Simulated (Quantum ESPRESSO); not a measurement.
# SnS under changes of volume

One of the cells (24.192 Å³/atom); the others are scaled copies at fixed shape and fractional positions:

```
Sn S
1.0
    11.20000    0.00000    0.00000
     0.00000    3.98700    0.00000
     0.00000    0.00000    4.33400
Sn S
4 4
Cartesian
  9.8627 2.9903 3.8148
  6.9373 0.9968 1.6478
  4.2627 2.9903 2.6862
  1.3373 0.9968 0.5192
  1.6710 2.9903 2.2567
  3.9290 0.9968 0.0897
  7.2710 2.9903 4.2443
  9.5290 0.9968 2.0773
```

* Program: Quantum ESPRESSO 7.5
* Functional: LDA
* Potentials or basis: GBRV 1.5 LDA
* Cutoff: 925 eV
* Density cutoff: 7401 eV
* k mesh: 2 × 4 × 3
* Occupations: fermi-dirac, width 0.05 eV
* Spin: no spin polarisation

| volume (Å³/atom) | energy over the lowest point (meV/atom) | pressure (GPa) | gap on the mesh (eV) |
| --- | --- | --- | --- |
| 22.740 | ? | ? | ? |
| 23.224 | 0.00 | -0.1 | 0.87 |
| 23.708 | 1.90 | -1.4 | 0.92 |
| 24.192 | 7.51 | -2.6 | 0.97 |
| 24.675 | 16.47 | -3.6 | 1.01 |
| 25.159 | 28.43 | -4.6 | 1.05 |
| 25.643 | 43.05 | -5.4 | 1.08 |

What does the run at 22.740 Å³/atom give?

Energy over the lowest point 2.30 meV/atom; pressure 1.3 GPa; gap on the mesh 0.81 eV.

Worked out: A Birch-Murnaghan fit of order 3 (a polynomial in V^(-2/3)) to the other rows has its minimum at 23.24 Å³/atom with B0 = V·E''(V) = 66 GPa and B' = 4.4 at fixed shape and positions, which overstates the stiffness. It gives 2.30 meV/atom at 22.740 Å³/atom, against the run's 2.30, and -dE/dV = 1.5 GPa, against 1.3. A straight line through the other rows of the gap, of slope 2.14 eV per unit of ln V, extrapolates to 0.83 eV, against the run's 0.81.

Energies are extrapolated to zero smearing.

Caveats: all runs use coarse meshes; spin-orbit coupling is left out, which moves the levels of the heavy elements; an odd mesh through Γ misses points on the zone boundary, where band edges often lie.

Time and hardware: 7 timed runs behind this (LDA single point; inputs of 8 atoms) took 2.3 to 2.9 min of wall time each (median 2.7 min), on 2 MPI ranks of Arm Neoverse V1. Launch command: `OMP_NUM_THREADS=1 mpirun -n 2 pw.x -in pw.in > pw.out`. The hosts were shared, so the times are rough.
